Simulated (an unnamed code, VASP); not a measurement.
# TiSi in VASP and in the unnamed code

INCAR

```
PREC     = Accurate       # precision mode
ENCUT    = 520            # plane-wave cutoff, eV
EDIFF    = 1E-7           # SCF threshold, eV
ISMEAR   = 0              # smearing method
SIGMA    = 0.1            # smearing width, eV
LREAL    = False          # projectors in reciprocal space
LASPH    = True           # aspherical terms in the spheres
NELM     = 100            # most SCF steps
ALGO     = Fast           # electronic algorithm
ISIF     = 2              # what is computed and relaxed
LWAVE    = False          # write WAVECAR
LCHARG   = False          # write CHGCAR
GGA      = PE             # functional
NBANDS   = 42             # bands
```

The input KPOINTS:

```
Automatic mesh
0
Gamma
  4 6 4
```

The input POSCAR:

```
TiSi
1.0
    6.5122307500      0.0000000000      0.0000000000
    0.0000000000      3.6317416400      0.0000000000
    0.0000000000      0.0000000000      4.9934836100
Ti Si
4 4
Direct
    0.6756838300      0.2500000000      0.3717841900
    0.3243161700      0.7500000000      0.6282158100
    0.8243161700      0.7500000000      0.8717841900
    0.1756838300      0.2500000000      0.1282158100
    0.5439299900      0.2500000000      0.8553978900
    0.4560700100      0.7500000000      0.1446021100
    0.9560700100      0.7500000000      0.3553978900
    0.0439299900      0.2500000000      0.6446021100
```

Input for the unnamed code:

```yaml
crystal:
  lattice:
    - [6.51223075, 0.0, 0.0]
    - [0.0, 3.63174164, 0.0]
    - [0.0, 0.0, 4.99348361]
  atoms:
    - { symbol: Ti, position: [0.67568383, 0.25, 0.37178419] }
    - { symbol: Ti, position: [0.32431617, 0.75, 0.62821581] }
    - { symbol: Ti, position: [0.82431617, 0.75, 0.87178419] }
    - { symbol: Ti, position: [0.17568383, 0.25, 0.12821581] }
    - { symbol: Si, position: [0.54392999, 0.25, 0.85539789] }
    - { symbol: Si, position: [0.45607001, 0.75, 0.14460211] }
    - { symbol: Si, position: [0.95607001, 0.75, 0.35539789] }
    - { symbol: Si, position: [0.04392999, 0.25, 0.64460211] }
basis:
  ecutwfc: 420
kpoints:
  mp_grid: { grid: [4, 6, 4] }
hamiltonian:
  xc: pbe
scf:
  occupations: { method: gaussian, width: 0.1 }
output:
  forces: true
  stress: true
  eigenvalues: true
```

The cell comes from a database or a generator and needn't be the stable form of this composition.

Alike in both runs: task single point; functional PBE; k mesh 4 × 6 × 4; occupations gaussian, width 0.1 eV; no spin polarisation.

```csv
,VASP,unnamed code
version,VASP 6.6.1,unnamed code
potentials or method,"VASP PAW PBE potentials, release 64 (Ti_sv, Si)","scalar-relativistic, plane waves, PAW"
plane-wave cutoff (eV),520,420
valence electrons in the cell,64,64
```

|  | VASP | unnamed code | unnamed code less VASP |
| --- | --- | --- | --- |
| gap on the k mesh at the Fermi level (eV) | none | none | - |
| pressure (GPa) | 1.6 | 1.6 | +0.01 |
| rms of the force components (eV/Å) | 0.049 | 0.053 | +0.0043 |

Atom by atom the forces differ by 0.004 eV/Å (rms over components). A gap of «none» marks a metal or a gap that the smearing closes.

Time and hardware:

- unnamed code: 7.6 s of wall time on 4 threads (processor not recorded), started by `dft run input.yaml --threads 4 --pin off --max-ram 10240MiB --backend cpu --events-out ev --progress --plain --runs-dir out`.

Each run was timed once on a host shared with other jobs, which can slow it. A run may also have computed things that aren't shown. The unnamed code was a development build. These times show the scale of the cost.
